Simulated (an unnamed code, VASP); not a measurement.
# TaC in VASP and in the unnamed code

File INCAR:

```
PREC = Accurate ; ENCUT = 520
EDIFF = 1E-8 ; ISMEAR = -1
SIGMA = 0.08 ; LREAL = F
LASPH = T ; NELM = 100
ALGO = Normal ; ISIF = 2
LWAVE = F ; LCHARG = F
GGA = PE ; LEFG = T
NBANDS = 14
```

File KPOINTS:

```
Automatic mesh
0
Gamma
  13 13 13
```

POSCAR

```
TaC
1.0
   -0.0222700000      2.2158650000      2.2158650000
    2.2158650000     -0.0222700000      2.2158650000
    2.2158650000      2.2158650000     -0.0222700000
Ta C
1 1
Direct
    0.0000000000      0.0000000000      0.0000000000
    0.5000000000      0.5000000000      0.5000000000
```

Input for the unnamed code:

```yaml
crystal:
  lattice:
    - [-0.02227, 2.215865, 2.215865]
    - [2.215865, -0.02227, 2.215865]
    - [2.215865, 2.215865, -0.02227]
  atoms:
    - { symbol: Ta, position: [0.0, 0.0, 0.0] }
    - { symbol: C, position: [0.5, 0.5, 0.5] }
kpoints:
  mp_grid: { grid: [13, 13, 13] }
scf:
  occupations: { method: fermi_dirac, width: 0.08 }
hamiltonian:
  xc: pbe
  pseudopotentials: { kind: paw }
output:
  forces: true
  stress: true
  eigenvalues: true
  efg: { contact_densities: true }
```

Change from the starting cell: equal xy, yz and zx shear strains of -1 %, PAW files.

Alike in both runs: task electric field gradients; functional PBE; k mesh 13 × 13 × 13; occupations fermi-dirac, width 0.08 eV; no spin polarisation.

|  | VASP | unnamed code |
| --- | --- | --- |
| version | VASP 6.6.1 | unnamed code |
| potentials or method | VASP PAW PBE potentials, release 64 (Ta_pv, C) | PAW with the unnamed code's default frozen-core files, scalar-relativistic |
| plane-wave cutoff (eV) | 520 | 420 |
| valence electrons in the cell | 15 | 17 |

|  | VASP | unnamed code | unnamed code less VASP |
| --- | --- | --- | --- |
| pressure (GPa) | 5.6 | 4.9 | -0.71 |
| largest component of the traceless stress (GPa) | 1.87 | 1.87 | +0.006 |
| Vzz of the field gradient on the site that differs most (V/Å²) | -3.7 | -4.2 | -0.47 |

With one functional, cell and mesh, what is left measures potentials, basis and numerics. The two sets of potentials don't hold the same shells in valence. The unnamed code warned: «gradients_without_spin_orbit».

The runs have no spin-orbit coupling, so splittings on Ta are missing.

Time and hardware:

|  | VASP | unnamed code |
| --- | --- | --- |
| wall time | not given | 4.8 s |
| run on | 1 core | 1 thread |
| processor | Intel Xeon Platinum 8259CL (Skylake/Cascade Lake) | Intel Xeon Platinum 8375C (Ice Lake) |
| launch command | `mpirun -np 1 vasp_std > vasp.out` | `dft run input.yaml --threads 1 --pin off --max-ram 3072MiB --backend cpu --events-out ev --progress --plain --runs-dir out` |

Each run was timed once on a shared host, so it is rough. A time includes anything else that the run computed. The unnamed code was a development build. These times show the scale of the cost.
